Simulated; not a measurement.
# ZrSeS: squeezing one contact, part 2 of 2

How do energy and force answer when the Zr1–S3 bond of ZrSeS is squeezed or stretched? Methods of the runs shown: PAW. Its runs: shortest bond scaled by 1 (PAW); shortest bond scaled by 1.1 (PAW); shortest bond scaled by 0.82 (PAW); shortest bond scaled by 0.76 (PAW); shortest bond scaled by 0.58 (PAW and PAW (partial_waves polarizable)).

DFT PBE; a Materials Project cell.

## 7. Shortest bond scaled by 0.58, PAW (partial_waves polarizable)

input.yaml reads:

```yaml
crystal:
  lattice:
    - [3.7500238339, 0.0, 0.0]
    - [-1.8750119169, 3.2476159049, 0.0]
    - [0.0, 0.0, 6.2348208942]
  atoms:
    - { symbol: Zr, position: [-0.14, -0.07, 0.0590460708] }
    - { symbol: Se, position: [0.6666666667, 0.3333333333, 0.75337843] }
    - { symbol: S, position: [0.4733333333, 0.7366666667, 0.1875755092] }
kpoints:
  mp_grid: { grid: [7, 7, 4] }
scf:
  occupations: { method: fermi_dirac, width: 0.03 }
hamiltonian:
  xc: pbe
  pseudopotentials: { kind: paw, partial_waves: polarizable }
output:
  forces: true
  stress: true
  eigenvalues: true
  write_density: true
  write_potential: true
  elf: true
  volumetric_format: npy
```

Command:

```
$ dft run input.yaml --threads 1 --pin off --max-ram 3072MiB --backend cpu --events-out ev --progress --plain --runs-dir out
```

Log, shortened:

```text
[...]
Pseudopotentials: kind: paw
Pseudopotential: Zr, paw, valence charge 12, recommended cutoff 420 eV (normal)
Pseudopotential: Se, paw, valence charge 16, recommended cutoff 420 eV (normal)
Pseudopotential: S, paw, valence charge 6, recommended cutoff 420 eV (normal)
Functional definition: PBE
[...]
Crystal: 3 atoms, lattice volume = 75.932 Å³
Basis set: ecut = 420 eV, 1521 PW (Γ), exchange–correlation on 54×54×90 points (8 copies of the dense FFT grid, shifted against one another)
Bands: 21, of which v1, the nominal top of the filled ones, is band 17 counted from 1 (16 counted from 0)
Symmetry: 2 space group operations
Space group: Cm (ITA 8), of the structure as read, at distance tolerance 4.2e-5 Å
k-points: 60 of 196 (time reversal used)
[...]
Partial waves of S: polarizable
Partial waves of Se: polarizable
Partial waves of Zr: polarizable
SCF iter   1: F=—  HF=-10539.462875 eV  |F-HF|=—  |Δ(HF+E_count)|=         —  Δρ=2.66e-2  dr2=3.51e-1  ethr=1.77e-3  ⟨swp⟩=6.3  Hψ=6680  notcnv=0
[...]
SCF iter   8: F=-10539.438299 eV  HF=-10539.438299 eV  |F-HF|=8.80e-9  |Δ(HF+E_count)|=   4.91e-8  Δρ=5.88e-6  dr2=3.19e-8  ethr=2.94e-10  ⟨swp⟩=10.0  Hψ=9318  notcnv=0
[...]
SCF converged after 8 iterations
Free energy (F): -10539.438299 eV
[...]
E sigma→0 (E₀):  -10539.434916 eV
Entropy (-TS):   -0.006767 eV (-2.256 meV/atom)
Fermi energy:    7.945867 eV
[...]
--- Forces (eV/Å), atoms counted from 1 ---
  atom   1  Zr    55.33856631    31.94973615   -41.25332724
  atom   2  Se    -0.02465167    -0.01423265     1.03504745
  atom   3  S    -55.31406304   -31.93558918    40.21806804
[...]
--- Stress (GPa, compression-positive) ---
      128.947918      75.033536     -93.491603
       75.033536      42.306654     -53.977402
      -93.491596     -53.977398      62.681154
  P = ⅓ Tr σ = 77.9786 GPa (779.786 kbar)
--- Band table (eV; the first three rows and the last of 60) ---
[... band rows left out ...]
[...]
```

Wall time 17 s (1 thread of Arm Neoverse V1, shared host); peak memory 0.48 GiB.

Result: pressure 77.98 GPa; no gap; largest force 76.059 eV/Å.

The fields are shown in the conventional cell of this run's space group, carried over from its grid by interpolation.

Density in a lattice plane of the grid's cell (edges 6.50 and 6.23 Å, at 0.500 of the third edge), which holds Zr and Se and S.

Ten even steps from ' ' (0.01 e/Å³) to '@' (39.50 e/Å³):
```
                        ..    ..                
                          ..  ..                
                                                
                                                
                                                
                                                
                                                
                                                
                                                
                                                
                                                
                                                
                                                
      ::==::                                    
    ..++@@++..                                  
      --++--                                    
                                                
                                                
                                                
                          ....                  
```
Columns run along the first of these edges and rows up along the second, over one cell in 24 and 20 even steps from the bottom left corner. Atoms in the plane (fractional): Zr at (0.57, 0.94), Se at (0.17, 0.25), S at (0.76, 0.81).

ELF in the same plane.

Ten even steps from ' ' (0.01) to '@' (0.92):
```
..::----::::..    ::**%%##::..++****##%%%%**--::
::::::......      ..==##%%++--++######%%%%%%**==
==::......          ..++%%%%##****==....**%%%%**
**--....              ::==++==++##--    **@@@@%%
**--..                    ..::##@@%%++++@@@@@@%%
++::..                    ..==%%@@@@%%%%@@@@@@##
--..                      ..==##%%@@%%%%%%%%##++
                            ..--++++++++++==--..
      ......                      ........      
..::==++++++==::..                              
==##%%%%%%%%##**==::                          ::
##%%@@@@@@@@%%%%##==..                      ..==
%%@@@@%%%%%%%%%%%%++::                      ::**
%%%%%%++==++%%%%%%**--                      ::**
%%%%**::..::**%%%%**--..      ......        ::**
##%%##==::==##%%%%++::..      ........      ::++
########**######**--....          ..        ..==
**############**--::::----------..          ..--
==**######**++--..::==##%%##%%##==..  ......  ..
::--++++++==::....--##@@@@##**%%**::--**++--....
```
Columns run along the first of these edges and rows up along the second, over one cell in 24 and 20 even steps from the bottom left corner. Atoms in the plane (fractional): Zr at (0.57, 0.94), Se at (0.17, 0.25), S at (0.76, 0.81).

Both are smooth fields of the valence electrons: close to the nuclei they are not physical.

Maxima of ELF outside the ion cores: 0.92 beside S, off the lines to its neighbours, 0.9 Å from S; 0.85 beside Se, off the lines to its neighbours, 0.9 Å from Se; 0.80 in the shell around Se, 0.8 Å from Se.

## 8. All runs together

Force along the bond: half the difference of the two atoms' forces, positive where it pushes them apart.

| method | length (Å) | F from the given length (eV/cell) | force along the bond (eV/Å) | pressure (GPa) | gap on the k mesh (eV) | largest force (eV/Å) |
| --- | --- | --- | --- | --- | --- | --- |
| PAW | 1.490 | 19.912 | 75.770 | 77.98 | none | 76.061 |
| PAW | 1.952 | 2.707 | 13.892 | 18.24 | 0.14 | 14.051 |
| PAW | 2.106 | 1.135 | 7.110 | 9.87 | 0.32 | 7.237 |
| PAW | 2.568 | 0.000 | -0.022 | 0.53 | 0.73 | 0.125 |
| PAW | 2.825 | 0.109 | -0.760 | -0.11 | 0.95 | 1.315 |
| PAW (partial_waves polarizable) | 1.490 | – | 75.768 | 77.98 | none | 76.059 |

## 9. Outcome

What follows sums up all 2 parts.

| quantity | value |
| --- | --- |
| force along the bond, positive apart, at 1.490 Å (PAW) | 75.77 eV/Å |
| force along the bond, positive apart, at 1.490 Å (PAW (partial_waves polarizable)) | 75.77 eV/Å |
| length at zero force (straight line) | 2.57 Å |

**Reading.** At 1.49 Å the force along the bond is 75.77 eV/Å by PAW, and the energy stands 19.91 eV over the given length. A straight line between 2.11 and 2.57 Å puts zero force near 2.57 Å, a rough figure over so wide a step.
